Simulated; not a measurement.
# Al2O3 (C2/c): settings compared, part 2 of 2

The steps go on from the part before.

### Step 3. Projected density of states, r2SCAN

Input file input.yaml:

```yaml
crystal:
  lattice:
    - [4.4334771845, -2.8698963189, 0.0]
    - [4.4334771845, 2.8698963189, 0.0]
    - [-2.1885524425, 0.0, 4.657856567]
  atoms:
    - { symbol: Al, position: [0.742024, 0.927251, 0.418957] }
    - { symbol: Al, position: [0.257976, 0.072749, 0.581043] }
    - { symbol: Al, position: [0.927251, 0.742024, 0.918957] }
    - { symbol: Al, position: [0.072749, 0.257976, 0.081043] }
    - { symbol: O, position: [0.392686, 0.180622, 0.354953] }
    - { symbol: O, position: [0.957358, 0.042642, 0.25] }
    - { symbol: O, position: [0.819378, 0.607314, 0.145047] }
    - { symbol: O, position: [0.607314, 0.819378, 0.645047] }
    - { symbol: O, position: [0.042642, 0.957358, 0.75] }
    - { symbol: O, position: [0.180622, 0.392686, 0.854953] }
hamiltonian:
  xc: r2scan
  pseudopotentials: { kind: paw }
kpoints:
  mp_grid: { grid: [6, 6, 6] }
scf:
  occupations: { method: fermi_dirac, width: 0.05 }
  n_extra_bands: 25
output:
  forces: true
  stress: true
  eigenvalues: true
  dos: { projected: true, de: 0.05, nscf_kmesh: { grid: [9, 9, 9] } }
```

Potentials or basis: built-in PAW.

Started as:

```
$ dft run input.yaml --threads 4 --pin off --max-ram 11264MiB --backend cpu --events-out ev --progress --plain --runs-dir out
```

Standard output:

```text
Warning: RAYON_NUM_THREADS=4 ignored (pool sized by the plan → 4); use --threads N
scf.n_extra_bands = 25 over 24 filled bands (N_el = 48.0): the run solves 49 bands
Engine: dft, aarch64-unknown-linux-gnu
Pseudopotentials: kind: paw
Pseudopotential: Al, paw, valence charge 3, recommended cutoff 500 eV (meta_gga), Al.paw
Pseudopotential: O, paw, valence charge 6, recommended cutoff 500 eV (meta_gga), O.paw
Functional definition: r2SCAN
  parameter k0 = 0.174
  parameter k1 = 0.065
  parameter a1 = 4.9479
  exchange = r2scan_x(k0 = k0, k1 = k1, a1 = a1)
  correlation = r2scan_c
Crystal: 10 atoms, lattice volume = 118.530 Å³
Basis set: ecut = 500 eV, 3023 PW (Γ), exchange–correlation on 160×160×160 points (64 copies of the dense FFT grid, shifted against one another)
Bands: 49, of which v1, the nominal top of the filled ones, is band 24 counted from 1 (23 counted from 0)
Symmetry: 4 space group operations
Space group: C2/c (ITA 15), of the structure as read, at distance tolerance 4.9e-5 Å
k-points: 68 of 216
Non-local potential: Al, projectors of the file, l = 0: 2, l = 1: 2, l = 2: 1
Non-local potential: O, projectors of the file, l = 0: 2, l = 1: 2, l = 2: 1
PAW form: soft (Blöchl's): semilocal exchange-correlation on the pseudo side does not see the compensation charge
PAW frozen core: Al, regenerated for the run's functional (the file was generated under x = pbe(κ = 0.804, μ = 0.2195149727645171), c = pbe(β = 0.06672455060314922))
PAW frozen core: O, regenerated for the run's functional (the file was generated under x = pbe(κ = 0.804, μ = 0.2195149727645171), c = pbe(β = 0.06672455060314922))
PAW one-centre angular grid: Al, 302 points (default); XC on 160 Gauss nodes
PAW one-centre angular grid: O, 302 points (default); XC on 160 Gauss nodes
Initial density: superposition of atomic densities (neutral atoms: chi_scale 0, normalization atom), corrected by the library's trained network
Initial wavefunctions: pseudopotential atomic-orbital guess
Functional: x = r2scan, c = r2scan; τ floored in thin density (d = 2e-4 eV/Å³)
SCF iter   1: F=—  HF=-5588.763035 eV  |F-HF|=—  |Δ(HF+E_count)|=         —  Δρ=7.70e-3  dr2=7.28e-2  dr2_τ=6.09e-1  ethr=1.77e-3  ⟨swp⟩=5.7  Hψ=16032  notcnv=0  defer=662
preconditioner: auto → Resta (q_TF=auto, 2.347 Å⁻¹)  ε∞=2.3  [insulator: Δε(μ)=5.300 eV  Ē_g=20.595 eV  σ=0.050 eV  W_gap=1.00  n_scr=20 (ndim 8)  ℏωp=23.6 eV  f_vac=0.097  D(μ)=0.00/eV (n_scr^D=0)  ε∞_Penn≈2.3]
SCF iter   2: F=—  HF=-5589.172997 eV  |F-HF|=—  |Δ(HF+E_count)|=   4.10e-1  Δρ=4.76e-3  dr2=1.53e-2  dr2_τ=1.90e-3  ethr=1.52e-4  ⟨swp⟩=2.5  Hψ=5952  notcnv=0  defer=1318
SCF iter   3: F=—  HF=-5589.173146 eV  |F-HF|=—  |Δ(HF+E_count)|=   1.50e-4  Δρ=1.11e-3  dr2=1.02e-3  dr2_τ=1.59e-4  ethr=3.19e-5  ⟨swp⟩=3.0  Hψ=3548  notcnv=0  defer=1318
SCF iter   4: F=—  HF=-5589.173113 eV  |F-HF|=—  |Δ(HF+E_count)|=   3.27e-5  Δρ=1.70e-4  dr2=1.77e-5  dr2_τ=3.24e-6  ethr=2.13e-6  ⟨swp⟩=2.6  Hψ=3682  notcnv=0  defer=1318
SCF iter   5: F=—  HF=-5589.173122 eV  |F-HF|=—  |Δ(HF+E_count)|=   8.26e-6  Δρ=6.12e-5  dr2=4.49e-6  dr2_τ=2.79e-7  ethr=3.69e-8  ⟨swp⟩=2.0  Hψ=3238  notcnv=0  defer=1318
SCF iter   6: F=-5589.173121 eV  HF=-5589.173121 eV  |F-HF|=1.13e-9  |Δ(HF+E_count)|=   3.04e-7  Δρ=9.13e-6  dr2=7.92e-8  dr2_τ=1.07e-8  ethr=2.08e-10  ⟨swp⟩=13.1  Hψ=23346  notcnv=0
SCF 1 converged in 6 iterations: F = -5589.173121 eV  dr2 = 7.92e-8
NSCF: frozen V_eff on 205 k-points
SCF converged after 6 iterations
Free energy (F): -5589.173121 eV
Harris-Foulkes:  -5589.173121 eV  (|F-HF|=1.13e-9)
Internal energy: -5589.173121 eV  (E = F + TS)
E sigma→0 (E₀):  -5589.173121 eV
Fermi energy:    5.848963 eV
--- Per-component energies (eV) ---
  E_band       = -157.310820
  E_kinetic    = 1179.888456
  E_local      = -2778.247981  (includes V_loc(G=0)·N_el)
  E_nonlocal   = 319.100202
  E_hartree    = 1043.409092
  E_xc         = -596.248885
  E_vxc        = -773.476208  (∫ρ·V_xc dr)
  E_paw        = -2855.964641  (= ΣΔE_a)
  E_vpaw       = -239.856278  (= ΣTr[D̂ρ^β])
  E_aug_tail   = 0.006388  (compensation charges beyond the density's cutoff)
  E_vtau       = 48.456363  (kinetic-family band-sum trace: ∫τ·v_τ [+ j·A + Jᵃ·Aᵃ] dr)
  E_ewald      = -1900.683675
  E_core_change = -0.432078  (= ΣΔE_core)
  E_smearing   = -0.000000  (= −TS)
  E_closure    = 0.000000  (closes the sum)
  Σ components = -5589.173121   (vs F -5589.173121, Δ=0.00e0)
--- Forces (eV/Å), atoms counted from 1 ---
  atom   1  Al    -0.03718085    -0.05903216     0.00902852
  atom   2  Al     0.03718085     0.05903216    -0.00902852
  atom   3  Al    -0.03718085     0.05903216     0.00902852
  atom   4  Al     0.03718085    -0.05903216    -0.00902852
  atom   5  O     -0.17833269    -0.11902511    -0.06829180
  atom   6  O      0.00000000    -0.15871288     0.00000000
  atom   7  O      0.17833269    -0.11902511     0.06829180
  atom   8  O      0.17833269     0.11902511     0.06829180
  atom   9  O      0.00000000     0.15871288     0.00000000
  atom  10  O     -0.17833269     0.11902511    -0.06829180
  max |Σ_I F_I| component: 2.78e-17 eV/Å
--- Stress (GPa, compression-positive) ---
       -4.388841       0.000000       0.434521
        0.000000      -4.819813       0.000000
        0.434587       0.000000      -4.481862
  P = ⅓ Tr σ = -4.5635 GPa (-45.635 kbar)
--- Band table (eV; the first three rows and the last of 68) ---
  k-point 0: bands = ["-16.2909", "-14.8369", "-14.6517", "-14.5403", "-14.2196", "-13.8272", "-3.1664", "-2.9516", "-1.7497", "-1.4133", "-0.8887", "-0.5976", "0.1699", "0.4590", "0.4637", "1.2937", "1.5399", "1.8073", "2.1601", "2.1961", "2.5328", "2.5551", "3.0830", "3.1626", "8.4133", "12.3440", "13.2375", "13.5063", "13.6146", "13.8607", "14.0417", "14.5158", "15.5916", "16.0004", "16.6559", "17.3301", "17.4157", "18.2084", "18.3678", "18.4385", "18.5154", "18.6146", "20.0817", "20.7194", "21.8081", "21.8523", "21.8534", "22.9423", "23.2054"]
  k-point 1: bands = ["-16.2116", "-14.9712", "-14.6573", "-14.5418", "-14.1756", "-13.8399", "-2.9840", "-2.9351", "-1.7950", "-1.3974", "-0.7750", "-0.6657", "0.1814", "0.4406", "0.8332", "1.2087", "1.3539", "1.5779", "1.9053", "2.3042", "2.5332", "2.5461", "3.0222", "3.1031", "8.8357", "12.3452", "12.8626", "13.1953", "13.5869", "13.6077", "14.5052", "15.0518", "15.5678", "16.2882", "16.5996", "16.9113", "17.8175", "17.8363", "18.0907", "18.4484", "18.6759", "18.8265", "19.8862", "20.2794", "21.4058", "21.5295", "22.1213", "22.8236", "22.9569"]
  k-point 2: bands = ["-15.9862", "-15.2837", "-14.6542", "-14.5747", "-14.0745", "-13.8843", "-2.8816", "-2.7277", "-1.6739", "-1.1519", "-0.7846", "-0.4850", "-0.1515", "0.5159", "0.7185", "1.1939", "1.3771", "1.3856", "1.5772", "2.2245", "2.5108", "2.6039", "2.9314", "2.9413", "9.8185", "11.8881", "12.3422", "12.6268", "13.7911", "14.0244", "14.9170", "15.5126", "15.7230", "15.9417", "16.7221", "16.9955", "17.7444", "17.7753", "17.9135", "18.0782", "18.7210", "19.0507", "19.7052", "19.8377", "20.6820", "20.9266", "22.1554", "22.8877", "23.4757"]
  k-point 67: bands = ["-15.4768", "-15.4768", "-14.7603", "-14.7603", "-14.0750", "-14.0750", "-2.0676", "-2.0676", "-1.4810", "-1.4810", "-0.6773", "-0.6773", "0.3584", "0.3584", "0.8833", "0.8833", "1.2952", "1.2952", "1.4076", "1.4076", "2.3886", "2.3886", "2.5496", "2.5496", "11.5462", "11.5462", "12.9557", "12.9557", "14.2013", "14.2013", "14.8639", "14.8639", "15.6033", "15.6033", "16.2761", "16.2761", "16.7489", "16.7489", "18.7593", "18.7593", "19.1493", "19.1493", "20.0456", "20.0456", "21.5727", "21.5727", "22.6488", "22.6488", "23.0294"]
```

Wall time 33 s (4 threads of Arm Neoverse V2, shared host); peak memory 1.1 GiB.

What came out:

```
Free energy            : -5589.1731 eV
Pressure               : -4.6 GPa
Largest force          : 0.225 eV/Å
Band gap on the k mesh : 5.25 eV, direct
```

Forces in eV/Å, atoms in the order of the input:
```
Al  -0.037 -0.059  0.009
Al   0.037  0.059 -0.009
Al  -0.037  0.059  0.009
Al   0.037 -0.059 -0.009
O   -0.178 -0.119 -0.068
O    0.000 -0.159  0.000
O    0.178 -0.119  0.068
O    0.178  0.119  0.068
O    0.000  0.159  0.000
O   -0.178  0.119 -0.068
```

Levels at points of the mesh, in eV from the valence-band top:
```tsv
k point	band 20	band 21	band 22	band 23	band 24	band 25	band 26	band 27	band 28	band 29
(0.00, 0.00, 0.00)	-0.97	-0.63	-0.61	-0.08	0.00	5.25	9.18	10.07	10.34	10.45
(0.00, 0.00, -0.50)	-1.30	-0.49	-0.49	-0.37	-0.37	7.77	7.77	9.10	9.10	11.06
(0.00, -0.50, 0.00)	-1.14	-0.94	-0.72	-0.58	-0.31	7.34	8.30	9.52	9.54	10.48
(0.00, -0.50, -0.50)	-1.06	-0.97	-0.52	-0.29	-0.24	8.14	8.71	9.11	10.01	10.03
(-0.50, -0.50, 0.00)	-1.26	-1.00	-0.49	-0.31	-0.27	8.16	8.18	9.38	10.47	10.64
(-0.50, -0.50, -0.50)	-1.75	-0.77	-0.77	-0.61	-0.61	8.38	8.38	9.79	9.79	11.04
```

States per cell in windows of 0.5 eV (zero at the valence-band top; states under -8 eV left out):
| from (eV) | total | O 2p | Al 3p | Al 3s | O 2s |
| --- | --- | --- | --- | --- | --- |
| -8.0 | 0.00 | 0.00 | 0.00 | 0.00 | 0.00 |
| -7.5 | 0.00 | 0.00 | 0.00 | 0.00 | 0.00 |
| -7.0 | 0.00 | 0.00 | 0.00 | 0.00 | 0.00 |
| -6.5 | 0.50 | 0.38 | 0.02 | 0.09 | 0.00 |
| -6.0 | 2.15 | 1.64 | 0.11 | 0.35 | 0.04 |
| -5.5 | 1.52 | 1.16 | 0.10 | 0.20 | 0.04 |
| -5.0 | 2.24 | 1.72 | 0.30 | 0.15 | 0.06 |
| -4.5 | 3.03 | 2.40 | 0.41 | 0.12 | 0.08 |
| -4.0 | 2.10 | 1.68 | 0.27 | 0.07 | 0.05 |
| -3.5 | 2.09 | 1.70 | 0.26 | 0.05 | 0.05 |
| -3.0 | 2.96 | 2.53 | 0.30 | 0.05 | 0.05 |
| -2.5 | 3.30 | 2.91 | 0.26 | 0.04 | 0.04 |
| -2.0 | 3.78 | 3.46 | 0.20 | 0.04 | 0.03 |
| -1.5 | 4.05 | 3.81 | 0.14 | 0.02 | 0.02 |
| -1.0 | 4.43 | 4.21 | 0.11 | 0.02 | 0.03 |
| -0.5 | 3.84 | 3.69 | 0.07 | 0.02 | 0.02 |
| 0.0 | 0.03 | 0.03 | 0.00 | 0.00 | 0.00 |
| 0.5 | 0.00 | 0.00 | 0.00 | 0.00 | 0.00 |
| 1.0 | 0.00 | 0.00 | 0.00 | 0.00 | 0.00 |
| 1.5 | 0.00 | 0.00 | 0.00 | 0.00 | 0.00 |
| 2.0 | 0.00 | 0.00 | 0.00 | 0.00 | 0.00 |
| 2.5 | 0.00 | 0.00 | 0.00 | 0.00 | 0.00 |
| 3.0 | 0.00 | 0.00 | 0.00 | 0.00 | 0.00 |
| 3.5 | 0.00 | 0.00 | 0.00 | 0.00 | 0.00 |
| 4.0 | 0.00 | 0.00 | 0.00 | 0.00 | 0.00 |
| 4.5 | 0.00 | 0.00 | 0.00 | 0.00 | 0.00 |
| 5.0 | 0.01 | 0.00 | 0.00 | 0.01 | 0.00 |
| 5.5 | 0.09 | 0.00 | 0.02 | 0.04 | 0.03 |
| 6.0 | 0.17 | 0.01 | 0.05 | 0.06 | 0.04 |
| 6.5 | 0.27 | 0.03 | 0.09 | 0.07 | 0.07 |
| 7.0 | 0.44 | 0.05 | 0.17 | 0.09 | 0.10 |
| 7.5 | 0.57 | 0.07 | 0.24 | 0.09 | 0.12 |

Caveat: the PAW data sets come from PBE, with cores solved anew for the run's functional, which leaves a small shift of forces and pressure. r2SCAN opens gaps a little over a GGA but as a rule still falls short of measured ones.
